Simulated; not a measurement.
# MoIr: a closer look at a trial structure, part 2 of 2

Aim: for this structure of MoIr, see whether it has a gap, which orbitals make up the states near it and how charge is shared, tighten the relaxation, test it by its phonons and repeat the electronic structure at other levels of theory.

DFT PBE, scalar-relativistic, plane waves, PAW. The steps go on from the part before.

### 5 Linear response at Γ

File input.yaml:

```yaml
crystal:
  lattice:
    - [4.4544464252, 0.0, 0.0]
    - [0.0, 2.7738523256, 0.0]
    - [0.0, 0.0, 4.8494559209]
  atoms:
    - { symbol: Mo, position: [0.25, 0.0, 0.1705391777] }
    - { symbol: Mo, position: [0.75, 0.0, 0.8294608223] }
    - { symbol: Ir, position: [0.25, 0.5, 0.6749743649] }
    - { symbol: Ir, position: [0.75, 0.5, 0.3250256351] }
basis:
  ecutwfc: 420
kpoints:
  mp_grid: { grid: [10, 16, 10] }
hamiltonian:
  xc: pbe
scf:
  occupations: { method: fermi_dirac, width: 0.15 }
output:
  eigenvalues: true
phonons:
  method: dfpt
  eigenvectors: true
```

Started as:

```bash
$ dft run input.yaml --threads 1 --pin off --max-ram 2560MiB --backend cpu --events-out ev --progress --plain --runs-dir out
```

Output:

```text
Warning: RAYON_NUM_THREADS=1 ignored (pool sized by the plan → 1); use --threads N
band count auto-derived: 39 (N_el = 62.0; filled up to band 31; 38 by the electrons, moments and atoms)
zone centre: on kpoints.mp_grid the ground state, and the responses unless they are solved on pairs of k-points, stand on 324 of the mesh's 1600 k-points, reduced under 4 symmetry operations, with k and −k counted as one. Each operation leaves every solved displacement unchanged or reverses it
[... 9 set-up lines as earlier in the session ...]
Crystal: 4 atoms, lattice volume = 59.920 Å³
Basis set: ecut = 420 eV, 1171 PW (Γ), exchange–correlation on 60×40×72 points (8 copies of the dense FFT grid, shifted against one another)
Bands: 39, of which v1, the nominal top of the filled ones, is band 31 counted from 1 (30 counted from 0)
[... 1 set-up line as earlier in the session ...]
k-points: 324 of 1600 (irreducible under 4 space group operations, time reversal used)
[... 8 set-up lines as earlier in the session ...]
SCF iter   1: F=—  HF=-33784.099253 eV  |F-HF|=—  |Δ(HF+E_count)|=         —  Δρ=8.65e-3  dr2=3.84e-2  ethr=1.77e-3  ⟨swp⟩=5.4  Hψ=42949  notcnv=0
preconditioner: auto → Kerker (q_TF=auto, 2.744 Å⁻¹)  [metal: Δε(μ)=0.002 eV  Ē_g=5.841 eV  σ=0.150 eV  W_gap=0.00  n_scr=20 (ndim 8)  ℏωp=26.3 eV  f_vac=0.000  D(μ)=2.80/eV (n_scr^D=22)]
SCF iter   2: F=—  HF=-33784.102703 eV  |F-HF|=—  |Δ(HF+E_count)|=   3.45e-3  Δρ=4.97e-3  dr2=1.31e-2  ethr=6.20e-5  ⟨swp⟩=1.5  Hψ=15967  notcnv=0
SCF iter   3: F=—  HF=-33784.103473 eV  |F-HF|=—  |Δ(HF+E_count)|=   7.70e-4  Δρ=4.51e-4  dr2=9.77e-5  ethr=2.10e-5  ⟨swp⟩=1.8  Hψ=14865  notcnv=0
SCF iter   4: F=—  HF=-33784.103461 eV  |F-HF|=—  |Δ(HF+E_count)|=   1.22e-5  Δρ=9.60e-5  dr2=8.19e-6  ethr=1.58e-7  ⟨swp⟩=2.0  Hψ=18790  notcnv=0
SCF iter   5: F=—  HF=-33784.103462 eV  |F-HF|=—  |Δ(HF+E_count)|=   6.53e-7  Δρ=3.27e-5  dr2=6.05e-7  ethr=1.32e-8  ⟨swp⟩=1.1  Hψ=12657  notcnv=0
SCF iter   6: F=—  HF=-33784.103457 eV  |F-HF|=—  |Δ(HF+E_count)|=   4.20e-6  Δρ=5.60e-6  dr2=2.22e-8  ethr=9.76e-10  ⟨swp⟩=2.1  Hψ=17204  notcnv=0
SCF iter   7: F=—  HF=-33784.103457 eV  |F-HF|=—  |Δ(HF+E_count)|=   2.50e-9  Δρ=1.20e-6  dr2=7.65e-10  ethr=3.58e-11  ⟨swp⟩=2.0  Hψ=17389  notcnv=0
SCF iter   8: F=—  HF=-33784.103457 eV  |F-HF|=—  |Δ(HF+E_count)|=    0.00e0  Δρ=1.81e-7  dr2=1.71e-11  ethr=1.23e-12  ⟨swp⟩=2.0  Hψ=17515  notcnv=0
SCF iter   9: F=-33784.103457 eV  HF=-33784.103457 eV  |F-HF|=7.28e-12  |Δ(HF+E_count)|=  7.28e-12  Δρ=2.86e-8  dr2=3.41e-13  ethr=1.00e-12  ⟨swp⟩=5.0  Hψ=48547  notcnv=0
SCF 1 converged in 9 iterations: F = -33784.103457 eV  dr2 = 3.41e-13
DFPT response loops at Γ: preconditioner auto → Kerker (q_TF=auto, 2.744 Å⁻¹) (partly filled bands, converged f_vac=0.000); β = 1.00, the filter's whole step (`scf.mixing.beta` (0.50) is not read by the response loops under this deck's `scf.mixing.preconditioner`; to damp them name `kerker` or `kerker_dos`, under which they read `scf.mixing.beta`, and type it under 1.00, their step now; both keys bind the ground state too); Broyden in place of MSR1
the response loops of the zone centre start from zero, take more passes and end by a threshold: the memory limit or budget leaves too little room for the subspace of the ground state's own states beside the solves, or none could be made (phonons.method)
SCF converged after 9 iterations
Free energy (F): -33784.103457 eV
Harris-Foulkes:  -33784.103457 eV  (|F-HF|=7.28e-12)
Internal energy: -33783.891334 eV  (E = F + TS)
E sigma→0 (E₀):  -33783.997395 eV
Entropy (-TS):   -0.212124 eV (-53.031 meV/atom)
Fermi energy:    22.764087 eV
--- Per-component energies (eV) ---
  E_band       = -306.217394
  E_kinetic    = 2126.079020
  E_local      = -3834.251923  (includes V_loc(G=0)·N_el)
  E_nonlocal   = 429.661337
  E_hartree    = 1391.091692
  E_xc         = -903.455405
  E_vxc        = -1058.965919  (∫ρ·V_xc dr)
  E_paw        = -24848.732239  (= ΣΔE_a)
  E_vpaw       = -750.923477  (= ΣTr[D̂ρ^β])
  E_aug_tail   = 0.000199  (compensation charges beyond the density's cutoff)
  E_ewald      = -8144.284014
  E_smearing   = -0.212124  (= −TS)
  E_closure    = 0.000000  (closes the sum)
  Σ components = -33784.103457   (vs F -33784.103457, Δ=0.00e0)
--- Band table (eV; the first three rows and the last of 324) ---
  k-point 0: bands = ["-69.4423", "-69.4278", "-38.1946", "-38.0987", "-26.4194", "-26.3517", "-26.2546", "-26.2332", "-26.1707", "-26.1438", "-12.4654", "-12.3820", "-12.1352", "-11.9625", "-11.8214", "-11.7482", "13.9293", "16.2595", "16.7785", "17.2941", "17.3276", "20.1021", "20.2847", "20.4547", "20.4853", "21.0164", "21.1978", "21.3715", "21.5596", "21.6207", "21.9026", "22.4311", "23.6725", "24.8836", "25.3757", "25.5615", "25.9622", "26.2070", "27.4793"]
  k-point 1: bands = ["-69.4423", "-69.4278", "-38.1946", "-38.0988", "-26.4191", "-26.3509", "-26.2541", "-26.2335", "-26.1706", "-26.1439", "-12.4653", "-12.3828", "-12.1390", "-11.9628", "-11.8217", "-11.7482", "14.0186", "16.3116", "16.8188", "17.3064", "17.3949", "20.0905", "20.1282", "20.5219", "20.5970", "20.9928", "21.2542", "21.2845", "21.5140", "21.5178", "21.8877", "22.3523", "23.1817", "25.3867", "25.4240", "25.5255", "25.8082", "26.2123", "26.6877"]
  k-point 2: bands = ["-69.4422", "-69.4278", "-38.1949", "-38.0990", "-26.4183", "-26.3488", "-26.2530", "-26.2343", "-26.1704", "-26.1441", "-12.4650", "-12.3848", "-12.1489", "-11.9635", "-11.8225", "-11.7482", "14.2767", "16.4309", "16.9373", "17.3442", "17.5933", "19.7421", "20.2044", "20.6887", "20.7159", "20.8566", "20.9981", "21.3748", "21.4014", "21.4126", "21.8049", "22.0806", "22.6625", "25.0481", "25.4143", "25.4172", "25.5490", "26.2264", "26.6033"]
  k-point 323: bands = ["-69.4187", "-69.4187", "-38.0529", "-38.0529", "-26.4938", "-26.4938", "-26.3629", "-26.3629", "-26.1958", "-26.1958", "-12.5909", "-12.5909", "-12.3623", "-12.3623", "-11.9351", "-11.9351", "16.5664", "16.5664", "16.8139", "16.8139", "18.3897", "18.3897", "18.4817", "18.4817", "21.6403", "21.6403", "22.9852", "22.9852", "23.2741", "23.2741", "23.9390", "23.9390", "24.7051", "24.7051", "25.9930", "25.9930", "26.5590", "26.5590", "26.9955"]
--- Phonons (Γ-DFPT): 6 representative perturbations + reference, on 324 of 1600 k-points (Σ response iterations 44) ---
  k mesh reduced under 4 symmetry operations, with k and −k counted as one. Each operation leaves every solved displacement unchanged or reverses it
  ASR residual: 1.838e-3 → 0.000e0 eV/Å²; symmetrization residual: 8.435e-5 eV/Å²
  ASR residual per site (eV/Å²): 1.71e-3 1.71e-3 1.84e-3 1.84e-3
  Γ frequencies (cm⁻¹): 0.00 0.00 0.00 107.34 109.75 143.12 151.41 169.19 177.74 184.20 195.63 214.98
  non-analytic LO–TO correction: not included (Born effective charges unavailable; polar crystals: no LO–TO splitting at Γ)
```

It took 30 min on 1 thread of Intel Xeon at 2.50GHz (Skylake/Cascade Lake), shared host; peak memory 1.8 GiB.

Optical levels at the zone centre, without the three acoustic modes (i: imaginary):

```tsv
cm⁻¹	modes
107	1
110	1
143	1
151	1
169	1
178	1
184	1
196	1
215	1
```

Displacements in the lowest optical mode (107 cm⁻¹), eigenvector over the root of the mass, scaled so that the longest move is 1.

```tsv
atom	x	y	z
Mo1	1.00	0.00	0.00
Mo2	-1.00	0.00	0.00
Ir3	-0.67	0.00	0.00
Ir4	0.67	0.00	0.00
```

Displacements in the highest mode (215 cm⁻¹), eigenvector over the root of the mass, scaled so that the longest move is 1.

```tsv
atom	x	y	z
Mo1	0.00	0.00	-1.00
Mo2	0.00	0.00	1.00
Ir3	0.00	0.00	0.14
Ir4	0.00	0.00	-0.14
```

### 6 Level of theory: PBEsol

File input.yaml:

```yaml
crystal:
  lattice:
    - [4.4556898795, 0.0, 0.0]
    - [0.0, 2.7732616795, 0.0]
    - [0.0, 0.0, 4.843320114]
  atoms:
    - { symbol: Mo, position: [0.25, 0.0, 0.1705048092] }
    - { symbol: Mo, position: [0.75, 0.0, 0.8294951908] }
    - { symbol: Ir, position: [0.25, 0.5, 0.6754333976] }
    - { symbol: Ir, position: [0.75, 0.5, 0.3245666024] }
basis:
  ecutwfc: 420
kpoints:
  mp_grid: { grid: [10, 16, 10] }
  band_path:
    path:
      - [[0.0, 0.0, 0.0], [0.5, 0.0, 0.0], [0.5, 0.5, 0.0], [0.0, 0.5, 0.0], [0.0, 0.0, 0.0], [0.0, 0.0, 0.5], [0.5, 0.0, 0.5], [0.5, 0.5, 0.5], [0.0, 0.5, 0.5], [0.0, 0.0, 0.5]]
      - [[0.5, 0.0, 0.0], [0.5, 0.0, 0.5]]
      - [[0.0, 0.5, 0.0], [0.0, 0.5, 0.5]]
      - [[0.5, 0.5, 0.0], [0.5, 0.5, 0.5]]
    npoints: 14
hamiltonian:
  xc: pbesol
scf:
  occupations: { method: gaussian, width: 0.1 }
  n_extra_bands: 10
output:
  forces: true
  stress: true
  eigenvalues: true
  populations: true
  dos: { projected: true, de: 0.02, nscf_kmesh: { grid: [12, 20, 12] } }
  bader: true
  write_density: true
  write_potential: true
  elf: true
  volumetric_format: npy
```

Started as:

```bash
$ dft run input.yaml --threads 1 --pin off --max-ram 2560MiB --backend cpu --events-out ev --progress --plain --runs-dir out
```

Output:

```text
Warning: RAYON_NUM_THREADS=1 ignored (pool sized by the plan → 1); use --threads N
scf.n_extra_bands = 10 over 31 filled bands (N_el = 62.0): the run solves 41 bands
[... 4 set-up lines as earlier in the session ...]
Functional definition: PBEsol
  exchange = pbesol_x
  correlation = pbesol_c
Crystal: 4 atoms, lattice volume = 59.848 Å³
Basis set: ecut = 420 eV, 1167 PW (Γ), exchange–correlation on 60×40×72 points (8 copies of the dense FFT grid, shifted against one another)
Bands: 41, of which v1, the nominal top of the filled ones, is band 31 counted from 1 (30 counted from 0)
[... 2 set-up lines as earlier in the session ...]
k-points: 324 of 1600
[... 3 set-up lines as earlier in the session ...]
PAW frozen core: Mo, regenerated for the run's functional, and the local potential with it (the file was generated under x = pbe(κ = 0.804, μ = 0.2195149727645171), c = pbe(β = 0.06672455060314922))
PAW frozen core: Ir, regenerated for the run's functional, and the local potential with it (the file was generated under x = pbe(κ = 0.804, μ = 0.2195149727645171), c = pbe(β = 0.06672455060314922))
[... 4 set-up lines as earlier in the session ...]
Functional: x = pbesol(κ = 0.804, μ = 0.12345679012345678), c = pbesol(β = 0.046)
SCF iter   1: F=—  HF=-33394.336971 eV  |F-HF|=—  |Δ(HF+E_count)|=         —  Δρ=8.81e-3  dr2=2.73e-2  ethr=1.77e-3  ⟨swp⟩=5.6  Hψ=47800  notcnv=0  defer=86
preconditioner: auto → Kerker (q_TF=auto, 2.744 Å⁻¹)  [metal: Δε(μ)=0.004 eV  Ē_g=6.979 eV  σ=0.100 eV  W_gap=0.02  n_scr=20 (ndim 8)  ℏωp=26.3 eV  f_vac=0.000  D(μ)=2.48/eV (n_scr^D=20)]
SCF iter   2: F=—  HF=-33394.339204 eV  |F-HF|=—  |Δ(HF+E_count)|=   2.23e-3  Δρ=4.96e-3  dr2=9.01e-3  ethr=4.40e-5  ⟨swp⟩=1.9  Hψ=17836  notcnv=0  defer=95
SCF iter   3: F=—  HF=-33394.339254 eV  |F-HF|=—  |Δ(HF+E_count)|=   5.03e-5  Δρ=4.28e-4  dr2=9.35e-5  ethr=1.45e-5  ⟨swp⟩=2.0  Hψ=16961  notcnv=0  defer=95
SCF iter   4: F=—  HF=-33394.339221 eV  |F-HF|=—  |Δ(HF+E_count)|=   3.29e-5  Δρ=9.33e-5  dr2=1.03e-5  ethr=1.51e-7  ⟨swp⟩=2.4  Hψ=20088  notcnv=0  defer=95
SCF iter   5: F=—  HF=-33394.339220 eV  |F-HF|=—  |Δ(HF+E_count)|=   1.24e-6  Δρ=2.65e-5  dr2=4.29e-7  ethr=1.66e-8  ⟨swp⟩=1.2  Hψ=12849  notcnv=0  defer=95
SCF iter   6: F=-33394.339220 eV  HF=-33394.339220 eV  |F-HF|=1.05e-8  |Δ(HF+E_count)|=   4.18e-8  Δρ=5.04e-6  dr2=1.91e-8  ethr=1.61e-10  ⟨swp⟩=11.4  Hψ=77427  notcnv=0
SCF 1 converged in 6 iterations: F = -33394.339220 eV  dr2 = 1.91e-8
NSCF: frozen V_eff on 172 k-points
NSCF: frozen V_eff on 539 k-points
SCF converged after 6 iterations
Free energy (F): -33394.339220 eV
Harris-Foulkes:  -33394.339220 eV  (|F-HF|=1.05e-8)
Internal energy: -33394.326844 eV  (E = F + TS)
E sigma→0 (E₀):  -33394.333032 eV
Entropy (-TS):   -0.012376 eV (-3.094 meV/atom)
Fermi energy:    22.595676 eV
--- Per-component energies (eV) ---
  E_band       = -313.532693
  E_kinetic    = 2124.695352
  E_local      = -3836.460375  (includes V_loc(G=0)·N_el)
  E_nonlocal   = 439.600458
  E_hartree    = 1386.549380
  E_xc         = -897.613918
  E_vxc        = -1056.095707  (∫ρ·V_xc dr)
  E_paw        = -24464.279817  (= ΣΔE_a)
  E_vpaw       = -758.370446  (= ΣTr[D̂ρ^β])
  E_aug_tail   = 0.000186  (compensation charges beyond the density's cutoff)
  E_ewald      = -8147.767279
  E_core_change = 0.949168  (= ΣΔE_core)
  E_smearing   = -0.012376  (= −TS)
  E_closure    = 0.000000  (closes the sum)
  Σ components = -33394.339220   (vs F -33394.339220, Δ=0.00e0)
--- Forces (eV/Å), atoms counted from 1 ---
  atom   1  Mo    -0.00000000    -0.00000000     0.01101004
  atom   2  Mo     0.00000000     0.00000000    -0.01101004
  atom   3  Ir     0.00000000    -0.00000000     0.00872928
  atom   4  Ir    -0.00000000     0.00000000    -0.00872928
  max |Σ_I F_I| component: 0.00e0 eV/Å
--- Stress (GPa, compression-positive) ---
       -9.668832      -0.000000      -0.000000
       -0.000000      -9.519528      -0.000000
       -0.000000      -0.000000      -9.362019
  P = ⅓ Tr σ = -9.5168 GPa (-95.168 kbar)
--- Band table (eV; the first three rows and the last of 324) ---
  k-point 0: bands = ["-69.5936", "-69.5793", "-38.2294", "-38.1324", "-26.5362", "-26.4723", "-26.3753", "-26.3507", "-26.2872", "-26.2604", "-12.5277", "-12.4450", "-12.1964", "-12.0185", "-11.8768", "-11.8026", "13.7497", "16.0916", "16.6234", "17.1380", "17.1707", "19.9690", "20.1429", "20.3097", "20.3528", "20.8855", "21.0592", "21.2332", "21.4353", "21.4884", "21.7759", "22.3237", "23.5098", "24.7642", "25.2658", "25.4627", "25.8596", "26.0991", "27.3681", "28.9366", "30.8042"]
  k-point 1: bands = ["-69.5936", "-69.5793", "-38.2294", "-38.1325", "-26.5358", "-26.4715", "-26.3749", "-26.3510", "-26.2871", "-26.2605", "-12.5276", "-12.4459", "-12.2002", "-12.0187", "-11.8772", "-11.8027", "13.8396", "16.1439", "16.6640", "17.1507", "17.2383", "19.9516", "19.9954", "20.3776", "20.4610", "20.8611", "21.1162", "21.1405", "21.3862", "21.3929", "21.7605", "22.2435", "23.0290", "25.2768", "25.3226", "25.3975", "25.7031", "26.1046", "26.5691", "29.8374", "30.7359"]
  k-point 2: bands = ["-69.5936", "-69.5794", "-38.2297", "-38.1328", "-26.5350", "-26.4694", "-26.3737", "-26.3518", "-26.2868", "-26.2607", "-12.5273", "-12.4480", "-12.2104", "-12.0194", "-11.8780", "-11.8027", "14.0993", "16.2634", "16.7831", "17.1896", "17.4379", "19.6028", "20.0725", "20.5536", "20.5739", "20.7210", "20.8486", "21.2476", "21.2751", "21.2765", "21.6768", "21.9619", "22.5242", "24.9397", "25.3044", "25.3064", "25.4226", "26.1193", "26.4721", "30.6025", "31.2580"]
  k-point 323: bands = ["-69.5701", "-69.5701", "-38.0862", "-38.0862", "-26.6122", "-26.6122", "-26.4812", "-26.4812", "-26.3149", "-26.3149", "-12.6537", "-12.6537", "-12.4244", "-12.4244", "-11.9923", "-11.9923", "16.4020", "16.4020", "16.6616", "16.6616", "18.2409", "18.2409", "18.3340", "18.3340", "21.5110", "21.5110", "22.8689", "22.8689", "23.1359", "23.1359", "23.7964", "23.7964", "24.5792", "24.5792", "25.8893", "25.8893", "26.4366", "26.4366", "26.8931", "26.8931", "31.1717"]
--- Löwdin populations: 4 sites ---
  site symbol       q [e]
     0     Mo     14.0658
     1     Mo     14.0658
     2     Ir     16.6791
     3     Ir     16.6791
  spilling = 0.008228 (of n_electrons = 62.000000)
--- Bader charges: 4 sites ---
  site symbol  charge [e]  shift [e]
     0     Mo      0.7867     0.0005
     1     Mo      0.7867     0.0005
     2     Ir     -0.7867     0.0005
     3     Ir     -0.7867     0.0005
  estimated error of the sums over rays = 6.3e-4 e
```

It took 4.7 min on 1 thread of Intel Xeon at 2.50GHz (Skylake/Cascade Lake), shared host; peak memory 1.1 GiB.

By site:

```tsv
atom	Löwdin electrons	Bader charge (e)	Bader volume (Å³)
Mo1	14.07	+0.79	12.9
Mo2	14.07	+0.79	12.9
Ir3	16.68	-0.79	17.0
Ir4	16.68	-0.79	17.0
```

The Löwdin counts miss 0.51 of the 62 electrons, which the atomic orbitals do not span, so they are no charges.

From bands.tsv, the levels nearest the Fermi level at the path's corners, in eV from the Fermi level:

```tsv
point	band 28	band 29	band 30	band 31	band 32	band 33	band 34	band 35
Γ	-1.36	-1.16	-1.11	-0.82	-0.27	0.91	2.17	2.67
X	-1.92	-0.88	-0.88	0.54	0.54	1.56	1.56	1.92
S	-1.84	-1.30	-1.30	0.01	0.01	1.93	1.93	3.46
Y	-1.26	-1.08	-0.92	-0.13	1.24	1.83	1.90	3.18
Γ	-1.36	-1.16	-1.11	-0.82	-0.27	0.91	2.17	2.67
Z	-1.65	-1.22	-0.84	-0.82	-0.75	-0.61	0.73	1.23
U	-1.66	-1.64	-1.64	-0.90	-0.90	1.26	1.26	1.58
R	0.27	0.54	0.54	1.20	1.20	1.98	1.98	3.29
T	-1.21	-1.03	-0.48	1.80	2.13	2.21	3.25	3.62
Z	-1.65	-1.22	-0.84	-0.82	-0.75	-0.61	0.73	1.23
X	-1.92	-0.88	-0.88	0.54	0.54	1.56	1.56	1.92
U	-1.66	-1.64	-1.64	-0.90	-0.90	1.26	1.26	1.58
Y	-1.26	-1.08	-0.92	-0.13	1.24	1.83	1.90	3.18
T	-1.21	-1.03	-0.48	1.80	2.13	2.21	3.25	3.62
S	-1.84	-1.30	-1.30	0.01	0.01	1.93	1.93	3.46
R	0.27	0.54	0.54	1.20	1.20	1.98	1.98	3.29
```

Counts of states by energy window (eV from the Fermi level), total and by projection:

```csv
from,to,total,Mo 5s,Mo 4d,Ir 6s,Ir 5d
-8,-7,0.41,0.15,0.02,0.20,0.02
-7,-6,1.55,0.21,0.40,0.52,0.37
-6,-5,4.16,0.27,1.27,0.34,2.22
-5,-4,4.92,0.27,1.37,0.12,3.08
-4,-3,4.12,0.11,1.15,0.10,2.66
-3,-2,5.43,0.12,1.71,0.15,3.31
-2,-1,4.96,0.15,2.18,0.11,2.37
-1,0,4.32,0.17,2.32,0.09,1.52
0,1,2.20,0.06,1.28,0.04,0.69
1,2,3.80,0.05,2.24,0.07,1.36
2,3,4.48,0.09,2.98,0.11,1.20
3,4,2.92,0.17,1.83,0.18,0.60
4,5,1.10,0.18,0.37,0.18,0.14
5,6,1.12,0.21,0.25,0.21,0.09
```

Below -8 eV lie 32 or so more states.

Density in a lattice plane of the grid's cell (edges 2.77 and 4.84 Å, at 0.250 of the third edge), which holds Mo and Ir.

Values in e/Å³, 12 rows by 6 columns:
```
0.35 0.37 0.44 0.51 0.44 0.37
0.31 0.48 1.38 2.46 1.38 0.48
0.37 0.88 4.88 7.96 4.88 0.88
0.41 1.15 6.57 8.98 6.57 1.15
0.36 0.78 4.09 6.97 4.09 0.78
0.28 0.41 1.03 1.73 1.03 0.41
0.36 0.35 0.38 0.42 0.38 0.35
1.82 0.98 0.37 0.29 0.37 0.98
5.91 3.66 0.71 0.32 0.71 3.66
6.43 5.23 1.04 0.35 1.04 5.23
5.64 3.40 0.66 0.31 0.66 3.40
1.38 0.79 0.37 0.30 0.37 0.79
```
Columns run along the first of these edges and rows up along the second, over one cell in 6 and 12 even steps from the bottom left corner. Atoms in the plane (fractional): Mo at (0.00, 0.17), Ir at (0.50, 0.68).

ELF in the same plane.

Ten even steps from ' ' (0.17) to '@' (0.74):
```
      ..::----------::..    
  ....::----::::::----::....
::::::::::--======--::::::::
::::..::==##%%%%%%##==::..::
::::..--**%%%%##%%%%**--..::
--::..==##%%**==**%%##==..::
--::..==##%%**--**%%##==..::
==::..--##%%%%%%%%%%##--..::
----::::++####%%####++::::--
------::----======----::----
....::::::::::::::::::::::..
      ..::::::::::::::..    
==--::    ..::::::..    ::--
@@%%##--..  ..::..  ..--##%%
%%@@@@##==....::....==##@@@@
--**@@@@**::..::..::**@@@@**
--++@@@@**::..::..::**@@@@++
##%%@@%%==....::....==%%@@%%
@@@@##++..  ..::..  ..++##@@
====::    ..------..    ::==
```
Columns run along the first of these edges and rows up along the second, over one cell in 14 and 20 even steps from the bottom left corner. Atoms in the plane (fractional): Mo at (0.00, 0.17), Ir at (0.50, 0.68).

Both are smooth fields of the valence electrons: close to the nuclei they are not physical.

### 7 The levels side by side

```tsv
level	gap (eV)	pressure (GPa)	CPU time	against the first
PBE	0.00	0.0	4.5 min	× 1
PBEsol	0.00	-9.5	4.5 min	× 0.99
```

All at the geometry relaxed with the first.

### 8 Results

The summary covers parts 1 to 2.

| quantity | value |
| --- | --- |
| gap | none (metal) |
| states at the Fermi level | 2.86 per eV per cell |
| Bader charges | Mo +0.80, Ir -0.80 e |
| optical modes at Γ | 107 to 215 cm⁻¹ |
| gap (PBEsol) | none (metal) |
| states at the Fermi level (PBEsol) | 2.85 per eV per cell |
| Bader charges (PBEsol) | Mo +0.79, Ir -0.79 e |

What this shows: Bands cross the Fermi level: a metal at this level of theory. Of the projected weight within 0.25 eV of the Fermi level, the largest part is Mo 4d (59 %) and Ir 5d (34 %). Bader charges reach 0.8 e, so charge transfer in this metal is moderate. All optical modes at Γ are real, so no distortion that keeps the cell lowers the energy to second order; that says nothing of other wave vectors. All levels find a metal. At this fixed cell PBEsol gives -9.5 GPa, so it would relax to a smaller volume. Spin-orbit coupling is left out, which matters for the bands of Ir. In a metal such response values depend on mesh and smearing, which were not converged here.
